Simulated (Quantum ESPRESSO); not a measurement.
# SmBi (Fm-3m) in Quantum ESPRESSO: notebook

The runs below take SmBi through single point, equation of state, with PBEsol+D3.

Everything below comes from runs of Quantum ESPRESSO 7.5. Logs are shortened: lines on timing, memory, paths and dates and some standing lists are left out, and cuts for length are marked.

### Step 1. The structure

It takes space group Fm-3m (No. 225, cubic). The conventional cell has a = 6.362 Å, b = 6.362 Å, c = 6.362 Å, α = 90.00°, β = 90.00°, γ = 90.00°. Bi (site symmetry m-3m) is surrounded by 6 Sm at 3.18 Å. Sm (site symmetry m-3m) has 6 Bi at 3.18 Å as nearest neighbours.

### Step 2. Single point, PBEsol+D3, collinear spin, ferromagnetic start, 30.26 Å³/atom

pw.in reads:

```
&CONTROL
  calculation = 'scf'
  prefix = 'pwscf'
  outdir = './tmp'
  pseudo_dir = './pseudo'
  tprnfor = .true.
  tstress = .true.
  disk_io = 'nowf'
/
&SYSTEM
  ibrav = 0
  nat = 2
  ntyp = 2
  ecutwfc = 55
  ecutrho = 440
  nbnd = 26
  input_dft = 'pbesol'
  occupations = 'smearing'
  smearing = 'fd'
  degauss = 0.00367493
  nspin = 2
  starting_magnetization(1) = 0
  starting_magnetization(2) = 0.3125
  vdw_corr = 'grimme-d3'
  dftd3_version = 3
/
&ELECTRONS
  conv_thr = 4d-10
  electron_maxstep = 120
  mixing_beta = 0.3
/
ATOMIC_SPECIES
Bi   208.9804 Bi_pbe_v1.uspp.F.UPF
Sm   150.3600 Sm.paw.z_16.atompaw.wentzcovitch.v1.2.upf
CELL_PARAMETERS angstrom
   0.0000000000    3.1160634118    3.1160634118
   3.1160634118    0.0000000000    3.1160634118
   3.1160634118    3.1160634118    0.0000000000
ATOMIC_POSITIONS crystal
Bi     0.5000000000    0.5000000000    0.5000000000
Sm     0.0000000000    0.0000000000    0.0000000000
K_POINTS automatic
7 7 7 0 0 0
```

Potentials or basis: SSSP 1.3 efficiency PBE.

The run is started by

```console
OMP_NUM_THREADS=1 pw.x -in pw.in > pw.out
```

pw.out:

```text
This program is part of the open-source Quantum ESPRESSO suite
     for quantum simulation of materials; please cite
         "P. Giannozzi et al., J. Phys.:Condens. Matter 21 395502 (2009);
         "P. Giannozzi et al., J. Phys.:Condens. Matter 29 465901 (2017);
         "P. Giannozzi et al., J. Chem. Phys. 152 154105 (2020);
     in publications or presentations arising from this work. More details at

     file Sm.paw.z_16.atompaw.wentzcovitch.v1.2.upf: wavefunction(s)  6S 0P 5D 0D 4F 0F renormalized

     IMPORTANT: XC functional enforced from input :
     Exchange-correlation= PBESOL
                           (   1   4  10   8   0   0   0)
     Any further DFT definition will be discarded
     Please, verify this is what you really want

     Message from routine setup:
     using ibrav=0 with symmetry is DISCOURAGED, use correct ibrav instead

     G-vector sticks info
     --------------------
     sticks:   dense  smooth     PW     G-vecs:    dense   smooth      PW
     Sum        2107    1045    313                63615    22419    3695

     Using Slab Decomposition

     bravais-lattice index     =            0
     lattice parameter (alat)  =       8.3276  a.u.
     unit-cell volume          =     408.3621 (a.u.)^3
     number of atoms/cell      =            2
     number of atomic types    =            2
     number of electrons       =        31.00
     number of Kohn-Sham states=           26
     kinetic-energy cutoff     =      55.0000  Ry
     charge density cutoff     =     440.0000  Ry
     scf convergence threshold =      4.0E-10
     mixing beta               =       0.3000
     number of iterations used =            8  plain     mixing
     Exchange-correlation= PBESOL
                           (   1   4  10   8   0   0   0)

     celldm(1)=   8.327606  celldm(2)=   0.000000  celldm(3)=   0.000000
     celldm(4)=   0.000000  celldm(5)=   0.000000  celldm(6)=   0.000000

     crystal axes: (cart. coord. in units of alat)
               a(1) = (   0.000000   0.707107   0.707107 )
               a(2) = (   0.707107   0.000000   0.707107 )
               a(3) = (   0.707107   0.707107   0.000000 )

     reciprocal axes: (cart. coord. in units 2 pi/alat)
               b(1) = ( -0.707107  0.707107  0.707107 )
               b(2) = (  0.707107 -0.707107  0.707107 )
               b(3) = (  0.707107  0.707107 -0.707107 )

     PseudoPot. # 1 for Bi read from file:
     Bi_pbe_v1.uspp.F.UPF
     Pseudo is Ultrasoft + core correction, Zval = 15.0
     Generated by new atomic code, or converted to UPF format
     Using radial grid of  899 points,  6 beta functions with:
                l(1) =   0
                l(2) =   0
                l(3) =   1
                l(4) =   1
                l(5) =   2
                l(6) =   2
     Q(r) pseudized with  6 coefficients,  rinner =    1.000   1.000   1.000
                                                       1.000   1.000

     PseudoPot. # 2 for Sm read from file:
     Sm.paw.z_16.atompaw.wentzcovitch.v1.2.upf
     Pseudo is Projector augmented-wave + core cor, Zval = 16.0
     Generated using ATOMPAW code
     Shape of augmentation charge: BESSEL
     Using radial grid of 1107 points,  8 beta functions with:
                l(1) =   0
                l(2) =   0
                l(3) =   1
                l(4) =   1
                l(5) =   2
                l(6) =   2
                l(7) =   3
                l(8) =   3
     Q(r) pseudized with 0 coefficients

     atomic species   valence    mass     pseudopotential
     Bi               15.00   208.98040     Bi( 1.00)
     Sm               16.00   150.36000     Sm( 1.00)

     Starting magnetic structure
     atomic species   magnetization
     Bi              0.000
     Sm              0.312

     48 Sym. Ops., with inversion, found

   Cartesian axes

     site n.     atom                  positions (alat units)
         1        Bi     tau(   1) = (   0.7071068   0.7071068   0.7071068  )
         2        Sm     tau(   2) = (   0.0000000   0.0000000   0.0000000  )

     --------------------------------------------
     DFT-D3 Dispersion Correction (3-body terms):
     --------------------------------------------
       Reference C6 values for interpolation:

         atom   Coordination number   C6
         Sm         0.000          7044.10
         Sm         2.930          1175.58
         Bi         0.000          1235.06
         Bi         0.982          1188.09
         Bi         1.966          1132.10
         Bi         2.950          1067.76

       Values used:

         atom   Coordination number  R0_AB[au]  C6      C8
         Bi         6.684            3.890   1067.76 147315.96
         Sm         9.296            4.206   1175.58 274189.45

         Molecular C6 ( Ry / a.u.^6 ) =      4476.27

     number of k points=    20  Fermi-Dirac smearing, width (Ry)=  0.0037
                       cart. coord. in units 2pi/alat
        k(    1) = (   0.0000000   0.0000000   0.0000000), wk =   0.0029155
        k(    2) = (   0.1010153   0.1010153  -0.1010153), wk =   0.0233236
        k(    3) = (   0.2020305   0.2020305  -0.2020305), wk =   0.0233236
        k(    4) = (   0.3030458   0.3030458  -0.3030458), wk =   0.0233236
        k(    5) = (   0.2020305  -0.0000000   0.0000000), wk =   0.0174927
        k(    6) = (   0.3030458   0.1010153  -0.1010153), wk =   0.0699708
[... 12 lines left out ...]
        k(   19) = (  -0.1010153  -0.5050763   0.7071068), wk =   0.0699708
        k(   20) = (  -0.0000000  -0.4040610   0.6060915), wk =   0.0699708

     Dense  grid:    63615 G-vectors     FFT dimensions: (  60,  60,  60)

     Smooth grid:    22419 G-vectors     FFT dimensions: (  40,  40,  40)

     Check: negative core charge=   -0.000002
     Generating pointlists ...
     new r_m :   0.2917 (alat units)  2.4290 (a.u.) for type    1
     new r_m :   0.2917 (alat units)  2.4290 (a.u.) for type    2

     Initial potential from superposition of free atoms

     starting charge      29.9944, renormalised to      31.0000

     negative rho (up, down):  2.144E-02 2.160E-02
     Starting wfcs are   41 randomized atomic wfcs

     Self-consistent Calculation

     iteration #  1     ecut=    55.00 Ry     beta= 0.30
     Davidson diagonalization with overlap
     ethr =  1.00E-02,  avg # of iterations =  4.5

     negative rho (up, down):  2.149E-02 2.175E-02

     total energy              =    -781.66485555 Ry
     estimated scf accuracy    <       0.80800216 Ry

     total magnetization       =     4.93 Bohr mag/cell
     absolute magnetization    =     5.12 Bohr mag/cell
[... 253 lines left out ...]
     iteration # 23     ecut=    55.00 Ry     beta= 0.30
     Davidson diagonalization with overlap
     ethr =  1.74E-12,  avg # of iterations =  3.6

     negative rho (up, down):  2.254E-02 2.299E-02

     Magnetic moment per site  (integrated on atomic sphere of radius R)
     atom   1 (R=0.292)  charge= 13.1832  magn= -0.0887
     atom   2 (R=0.292)  charge= 13.8285  magn=  5.4176

     End of self-consistent calculation

 ------ SPIN UP ------------

          k = 0.0000 0.0000 0.0000 (  2741 PWs)   bands (ev):

   -27.9393  -9.8071  -9.8071  -9.7417  -9.7417  -9.7417  -7.4374  -7.4374
    -7.4374   0.9992  11.2583  11.2583  11.2583  11.5651  11.7181  11.7181
    11.7181  13.6009  13.6009  13.6009  13.9181  13.9181  13.9181  14.5724
    14.5724  15.3364

          k = 0.1010 0.1010-0.1010 (  2803 PWs)   bands (ev):

   -27.9376  -9.8226  -9.8226  -9.7429  -9.7398  -9.7398  -7.4846  -7.4159
    -7.4159   1.2136  10.8499  11.1918  11.1918  11.5687  11.6970  11.6970
    11.7191  12.2246  12.6447  12.6447  13.9957  13.9957  14.1340  16.1350
    16.1350  17.0950
[... 92 lines left out ...]
          k =-0.0000-0.6061 0.6061 (  2828 PWs)   bands (ev):

   -27.9283  -9.8148  -9.8020  -9.7474  -9.7233  -9.7213  -7.5989  -7.5208
    -7.4760   1.8555   9.9391  10.5840  11.0681  11.6234  11.6311  11.6453
    11.6518  11.6818  11.6920  12.2891  13.0570  16.2472  16.2618  16.4792
    16.6551  17.6123

          k = 0.4041 0.2020 0.0000 (  2801 PWs)   bands (ev):

   -27.9313  -9.8700  -9.8252  -9.7443  -9.7320  -9.7305  -7.5521  -7.4899
    -7.3705   1.8866   9.2306  10.8045  10.8290  11.5945  11.6359  11.6579
    11.6824  11.6903  11.7991  11.9225  13.9317  15.5940  15.8896  16.2755
    17.5433  19.7683

          k =-0.2020-0.4041 0.6061 (  2814 PWs)   bands (ev):

   -27.9291  -9.8694  -9.8335  -9.7421  -9.7329  -9.7258  -7.6064  -7.4733
    -7.3761   2.1036   9.0233  10.3824  10.6443  11.6049  11.6228  11.6422
    11.6580  11.6798  11.6963  11.8099  14.5898  15.4150  15.9827  17.0424
    17.5997  19.3446
[... 8 lines left out ...]
          k =-0.0000-0.4041 0.6061 (  2819 PWs)   bands (ev):

   -27.9282  -9.8574  -9.8057  -9.7398  -9.7346  -9.7218  -7.5606  -7.5508
    -7.4227   2.0375   9.6976  10.1439  10.5853  11.6144  11.6175  11.6400
    11.6493  11.6746  11.6831  11.8389  14.5018  15.4208  16.3546  16.4784
    17.0867  19.7647

 ------ SPIN DOWN ----------

          k = 0.0000 0.0000 0.0000 (  2741 PWs)   bands (ev):

   -25.4949  -9.8285  -9.8285  -9.7652  -9.7652  -9.7652  -5.6299  -5.6299
    -5.6299   0.9909  12.8761  12.8761  12.8761  14.1010  14.1010  14.1010
    15.1125  15.1679  15.1679  15.4868  15.4868  15.4868  15.5579  16.0986
    16.0986  16.0986

          k = 0.1010 0.1010-0.1010 (  2803 PWs)   bands (ev):

   -25.4925  -9.8367  -9.8367  -9.7655  -9.7633  -9.7633  -5.7019  -5.6153
    -5.6153   1.2253  11.4139  12.1575  12.1575  14.1410  14.3856  14.3856
    15.3134  15.3330  15.3330  15.4890  15.5358  15.5358  15.7569  16.9286
    16.9286  17.3981
[... 92 lines left out ...]
          k =-0.0000-0.6061 0.6061 (  2828 PWs)   bands (ev):

   -25.4800  -9.8287  -9.8188  -9.7706  -9.7464  -9.7449  -5.8454  -5.7500
    -5.6947   1.8210  10.1320  10.8792  11.6366  13.0267  15.2606  15.2715
    15.3350  15.3487  15.5349  15.5689  15.6781  16.9906  17.1294  17.1862
    17.3324  18.2768

          k = 0.4041 0.2020 0.0000 (  2801 PWs)   bands (ev):

   -25.4839  -9.8609  -9.8354  -9.7665  -9.7546  -9.7534  -5.8252  -5.7031
    -5.5942   1.9174   9.3914  11.1085  11.1474  13.9605  15.1920  15.2215
    15.2783  15.3806  15.4978  15.4995  15.6895  16.3498  16.6271  17.0778
    18.0694  20.2141

          k =-0.2020-0.4041 0.6061 (  2814 PWs)   bands (ev):

   -25.4810  -9.8603  -9.8386  -9.7631  -9.7558  -9.7492  -5.8807  -5.7034
    -5.6065   2.1281   9.1892  10.5805  10.8717  14.5148  15.0459  15.2459
    15.3277  15.3907  15.4738  15.5242  15.8689  16.2456  16.7613  17.7533
    18.2304  19.8647
[... 8 lines left out ...]
          k =-0.0000-0.4041 0.6061 (  2819 PWs)   bands (ev):

   -25.4798  -9.8528  -9.8215  -9.7622  -9.7567  -9.7453  -5.7999  -5.7964
    -5.6611   2.0339   9.8839  10.3412  10.8234  14.4218  14.9782  15.2895
    15.3169  15.3795  15.4704  15.5336  15.8488  16.3328  17.0255  17.3286
    17.8454  20.2058

     the Fermi energy is    11.7693 ev

!    total energy              =    -781.97423992 Ry
     estimated scf accuracy    <          3.5E-10 Ry
     smearing contrib. (-TS)   =      -0.00867791 Ry
     internal energy E=F+TS    =    -781.96556201 Ry

     The total energy is F=E-TS. E is the sum of the following terms:
     one-electron contribution =    -100.19520153 Ry
     hartree contribution      =      74.67622340 Ry
     xc contribution           =     -82.93299678 Ry
     ewald contribution        =    -231.67083813 Ry
     DFT-D3 Dispersion         =      -0.04141428 Ry
     one-center paw contrib.   =    -441.80133469 Ry

     total magnetization       =     5.38 Bohr mag/cell
     absolute magnetization    =     5.61 Bohr mag/cell

     convergence has been achieved in  23 iterations

     negative rho (up, down):  2.254E-02 2.299E-02

     Forces acting on atoms (cartesian axes, Ry/au):

     atom    1 type  1   force =     0.00000000   -0.00000000   -0.00000000
     atom    2 type  2   force =    -0.00000000    0.00000000    0.00000000

     Total force =     0.000000     Total SCF correction =     0.000000

     Computing stress (Cartesian axis) and pressure

     negative rho (up, down):  2.254E-02 2.299E-02
          total   stress  (Ry/bohr**3)                   (kbar)     P=       38.18
   0.00025955   0.00000000   0.00000000           38.18        0.00        0.00
   0.00000000   0.00025955   0.00000000            0.00       38.18        0.00
   0.00000000   0.00000000   0.00025955            0.00        0.00       38.18

=------------------------------------------------------------------------------=
   JOB DONE.
=------------------------------------------------------------------------------=
```

Wall time 2.8 min (1 thread of AMD EPYC 7B13 (Zen 3), shared host); peak memory 0.7 GiB.

Results:

| Item | Value |
| --- | --- |
| Free energy | -10639.3015 eV |
| Pressure | 3.8 GPa |
| Band gap on the k mesh | none (metal or under the smearing width) |
| Net moment | 5.38 μB per cell |
| Absolute moment | 5.61 μB per cell |
| Site moments | Bi -0.09; Sm +5.42 μB |
| Valence electrons inside the program's atomic spheres | Bi 13.18; Sm 13.83 |

Caveat: the potentials were made for another functional, which shifts forces and pressure; the magnetic or orbital state may not be the lowest; spin-orbit coupling is left out, which moves the levels of the heavy elements; without U or exact exchange the f levels are misplaced, which can close gaps and shift moments and volumes; pairwise dispersion overbinds metals, which lowers pressure and volume.

(Continued in part 2 of 2.)
